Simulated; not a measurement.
**What DFT gives for Pb (Fm-3m)**

Conventional cell: a = 5.004 Å, b = 5.004 Å, c = 5.004 Å, α = 90.00°, β = 90.00°, γ = 90.00°. Pb (atom 1) has 12 Pb at 3.54 Å as nearest neighbours.

The program runs use the cell relaxed by PAW under their functional.

(1) What do its conduction electrons give? (r²SCAN, all-electron LAPW, scalar-relativistic; a = 5.004 Å; k mesh 12×12×12, fine mesh 20×20×20, Fermi-Dirac smearing of 0.050 eV, basis error target 1 meV/atom)

(2) How does it vibrate? (r²SCAN, all-electron LAPW, scalar-relativistic; a = 4.993 Å; k mesh 16×16×16, Fermi-Dirac smearing of 0.100 eV, basis error target 1 meV/atom; q mesh 4×4×4)

(3) How stiff is it? (r²SCAN, all-electron LAPW, scalar-relativistic; a = 4.995 Å; k mesh 20×20×20, strains of ±0.008, Fermi-Dirac smearing of 0.100 eV, basis error target 1 meV/atom)

(4) Does the elastic Debye temperature match the top of the phonon spectrum?

## Answers

(1) Fermi-surface sums: N(E_F) = 0.49 states/eV/atom, ħω_p (r.m.s. of x, y, z) = 9.4 eV, Fermi speed = 1.45×10⁶ m/s.

(2) Harmonic phonons by finite displacements (negative means unstable): highest mode = 64.5 cm⁻¹, lowest at L = 29.2 cm⁻¹, lowest at X = 25.0 cm⁻¹, lowest at W = 49.6 cm⁻¹.

(3) Elastic moduli (Hill averages, relaxed ions; θ_D from sound speeds over directions): B = 44.0 GPa, G = 9.8 GPa, C11 = 49.6 GPa, C44 = 17.2 GPa, ν = 0.396, θ_D = 98.5 K.

(4) k_Bθ_D corresponds to 68 cm⁻¹, against a highest mode of 64 cm⁻¹ on the mesh, a ratio of 1.06. The Debye cutoff comes from sound speeds alone and needn't equal it.

Caveats: no spin-orbit coupling on heavy atoms; these sums move with the mesh, by several per cent and more for small sheets (Fermi surface); responses of metals move with mesh and smearing (phonons, moduli).

Wall-clock times: r2SCAN band structure, 26 s on one thread of AMD EPYC 9R45 (Zen 5); r2SCAN elastic-constant run, 3.9 min on one thread of Intel Xeon 6975P-C (Granite Rapids); r2SCAN phonon run, 29 min on 2 threads of Intel Xeon 6975P-C (Granite Rapids). Launch command of the longest: `dft run input.yaml --threads 2 --pin off --max-ram 10240MiB --backend cpu --events-out ev --progress --plain --runs-dir out`. The times give a sense of scale, and aren't a controlled comparison. The hosts were shared, so the times are rough. The program was a development build.
